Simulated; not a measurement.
# TiSi: tests of the settings

An exercise on one series of results from a longer session: the logs are not shown, and one member is left open.

Program: an electronic-structure code. Level of theory: DFT PBE, scalar-relativistic, plane waves, PAW. These are calculated values, not measurements.

4 further runs of the same task are left out: 3 for a known fault of the program, 1 set aside as unsound or not needed.

**The starting structure**

Symmetry: Pmm2, No. 25, orthorhombic system. Conventional cell: a = 3.618 Å, b = 6.492 Å, c = 4.973 Å, α = 90.00°, β = 90.00°, γ = 90.00°. Around Ti (site symmetry mm2) lie 6 Si at 2.31 to 2.54 Å. Around Ti (site symmetry mm2) lie 6 Si at 2.51 to 2.58 Å. Ti (site symmetry mm2) has 4 Si at 2.44 Å as nearest neighbours. Ti (site symmetry mm2) has 6 Si at 2.41 to 2.63 Å as nearest neighbours. Around Si (site symmetry m) lie 6 Ti at 2.41 to 2.58 Å. Si (site symmetry m) is surrounded by 5 Ti at 2.31 to 2.63 Å.

Structure file:

```cif
data_structure
_symmetry_space_group_name_H-M 'Pmm2'
_symmetry_Int_Tables_number 25
_cell_length_a 3.6180
_cell_length_b 6.4920
_cell_length_c 4.9730
_cell_angle_alpha 90.000
_cell_angle_beta 90.000
_cell_angle_gamma 90.000
_cell_volume 116.81
loop_
_atom_site_label
_atom_site_type_symbol
_atom_site_symmetry_multiplicity
_atom_site_Wyckoff_symbol
_atom_site_fract_x
_atom_site_fract_y
_atom_site_fract_z
_atom_site_occupancy
Ti1 Ti 1 b 0.00000 0.50000 0.00000 1
Ti2 Ti 1 d 0.50000 0.50000 0.50000 1
Ti3 Ti 1 c 0.50000 0.00000 0.50000 1
Ti4 Ti 1 a 0.00000 0.00000 0.00000 1
Si1 Si 2 g 0.00000 0.76600 0.62500 1
Si2 Si 2 h 0.50000 0.28800 0.07800 1
```

The structure comes from the Crystallography Open Database; it is used as listed.

**The base input**

input.yaml

```yaml
crystal:
  lattice:
    - [3.618, 0.0, 0.0]
    - [0.0, 6.492, 0.0]
    - [0.0, 0.0, 4.973]
  atoms:
    - { symbol: Ti, position: [0.0, 0.5, 0.0] }
    - { symbol: Ti, position: [0.5, 0.5, 0.5] }
    - { symbol: Ti, position: [0.5, 0.0, 0.5] }
    - { symbol: Ti, position: [0.0, 0.0, 0.0] }
    - { symbol: Si, position: [0.0, 0.766, 0.625] }
    - { symbol: Si, position: [0.0, 0.234, 0.625] }
    - { symbol: Si, position: [0.5, 0.288, 0.078] }
    - { symbol: Si, position: [0.5, 0.712, 0.078] }
basis:
  ecutwfc: 420
kpoints:
  mp_grid: { grid: [10, 6, 8] }
hamiltonian:
  xc: pbe
scf:
  occupations: { method: gaussian, width: 0.1 }
output:
  forces: true
  stress: true
  eigenvalues: true
  populations: true
```

Its results, from an earlier run: -1567.8428 eV/atom at zero smearing, pressure 17.56 GPa, largest force 3.482 eV/Å, no gap on the mesh, in 7 SCF cycles and 74 s.

The first run:

input.yaml

```yaml
crystal:
  lattice:
    - [3.618, 0.0, 0.0]
    - [0.0, 6.492, 0.0]
    - [0.0, 0.0, 4.973]
  atoms:
    - { symbol: Ti, position: [0.0, 0.5, 0.0] }
    - { symbol: Ti, position: [0.5, 0.5, 0.5] }
    - { symbol: Ti, position: [0.5, 0.0, 0.5] }
    - { symbol: Ti, position: [0.0, 0.0, 0.0] }
    - { symbol: Si, position: [0.0, 0.766, 0.625] }
    - { symbol: Si, position: [0.0, 0.234, 0.625] }
    - { symbol: Si, position: [0.5, 0.288, 0.078] }
    - { symbol: Si, position: [0.5, 0.712, 0.078] }
basis:
  ecutwfc: 420
kpoints:
  mp_grid: { grid: [1, 1, 1] }
hamiltonian:
  xc: pbe
scf:
  occupations: { method: gaussian, width: 0.1 }
output:
  forces: true
  stress: true
  eigenvalues: true
```

On the command line:

```
> dft run input.yaml --threads 2 --pin off --max-ram 5120MiB --backend cpu --events-out ev --progress --plain --runs-dir out
```

Among the steps run: K-point mesh set to 1×1×1; K-point mesh: 2×2×2; K-point mesh set to 4×2×2; K-point mesh: 4×2×4; K-point mesh set to 4×4×4; K-point mesh: 6×4×4; K-point mesh: 8×4×6; K-point mesh set to 8×6×6; K-point mesh: 12×6×8; K-point mesh set to 12×8×10; K-point mesh: 16×10×12.

One of the session's tables, all rows but one given; the rest of the session is left out.

It belongs to the step «The sweep of the k-point mesh side by side». 

| mesh | ΔE (meV/atom) | pressure (GPa) | largest change of a force component (eV/Å) |
| --- | --- | --- | --- |
| 1×1×1 | 176 | 12.12 | 1.977 |
| 2×2×2 | 24.6 | 18.64 | 0.383 |
| 4×2×2 | -17.0 | 17.20 | 0.197 |
| 4×2×4 | 1.44 | 17.68 | 0.122 |
| 4×4×4 | ? | ? | ? |
| 6×4×4 | -1.44 | 17.51 | 0.084 |
| 8×4×6 | -0.13 | 17.56 | 0.028 |
| 8×6×6 | -0.30 | 17.58 | 0.024 |
| 10×6×8 | 0.21 | 17.56 | 0.008 |
| 12×6×8 | 0.27 | 17.56 | 0.009 |
| 12×8×10 | 0.08 | 17.56 | 0.005 |
| 16×10×12 | 0.00 | 17.56 | 0.000 |

Q: Estimate the row for 4×4×4 from the others.

As computed: ΔE (meV/atom): -2.15; pressure (GPa): 17.57; largest change of a force component (eV/Å): 0.096. In the column «ΔE (meV/atom)» it lies between 4×2×2 (-17.0) and 6×4×4 (-1.44).

Limits of these values: The error changes sign along the series, since a k mesh isn't variational, and a metal needs dense meshes to resolve its Fermi surface. The listed cell is far from this method's equilibrium (17.6 GPa, forces up to 3.48 eV/Å), so its values are not those of the relaxed crystal.

Time and hardware: 12 of the runs behind this (PBE single point; inputs of 8 atoms) took 1.8 s to 2.9 min of wall time each (median 22 s), on 2 threads of Intel Xeon at 2.5 GHz (Skylake/Cascade Lake). The hosts were shared, and the program was a development build.
